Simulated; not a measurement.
Predict the output of the script below (Python API).

The script, `wannier.py`:
```python
from pathlib import Path
import warnings

import dft as az
import tomllib

XC = 'lda'
KMESH = (4, 4, 4)
SMEARING = 'fixed'


def main() -> None:
    warnings.simplefilter('ignore', az.DeckWarning)

    crystal = (
        az.Lattice.of((4.577025, -4.576151, 0.0), (4.577025, 4.576151, 0.0), (-0.014678, 0.0, 6.464792))
        .atom('Cs', (0.998242, 0.998242, 0.999585))
        .atom('Sr', (0.494269, 0.494269, 0.517708))
        .atom('I', (0.997626, 0.500889, 0.51351))
        .atom('I', (0.512246, 0.512246, 0.01678))
        .atom('I', (0.500889, 0.997626, 0.51351))
    )

    job = crystal.calculation()
    job = job.functional(XC)
    job = job.kpoints(mesh=KMESH).occupations(SMEARING)
    job = job.wannier(mesh=(2, 2, 2), projections=[az.TrialShell('I', 'p')], minimise=True)
    outcome = job.run(threads=1, backend='cpu', runs_dir='w90')
    spreads = tomllib.loads(Path(outcome.output_folder, 'results', 'wannier.spreads.toml').read_text())
    print('converged:', spreads['converged'], 'in', spreads['n_iter'], 'steps; least projectability', round(spreads['least_projectability'], 3))
    print('invariant, diagonal, off-diagonal spread (A^2):', *(round(spreads[k], 4) for k in ('omega_i_ang2', 'omega_d_ang2', 'omega_od_ang2')))
    for function in spreads['wannier']:
        print('centre', [round(v, 3) for v in function['r']], 'spread', round(function['spread'], 4))


if __name__ == '__main__':
    main()
```

Running `python wannier.py` prints:
```text
converged: True in 25 steps; least projectability 0.947
invariant, diagonal, off-diagonal spread (A^2): 19.5523 0.0003 0.1017
centre [6.856, 2.28, 3.325] spread 2.1827
centre [6.856, -2.28, 3.325] spread 2.1827
centre [6.851, 2.277, 3.323] spread 2.183
centre [6.851, -2.277, 3.323] spread 2.183
centre [6.854, -2.278, 3.325] spread 2.1845
centre [6.854, 2.278, 3.325] spread 2.1845
centre [4.686, 0.003, 0.105] spread 2.1846
centre [4.686, -0.003, 0.105] spread 2.1846
centre [4.677, -0.0, 0.107] spread 2.1848
```

The structure comes from a database of computed cells and needn't be a stable or known phase. Hardware and time: 65 s on 1 thread of Arm Neoverse N1, on a shared host, peak memory 0.55 GiB.
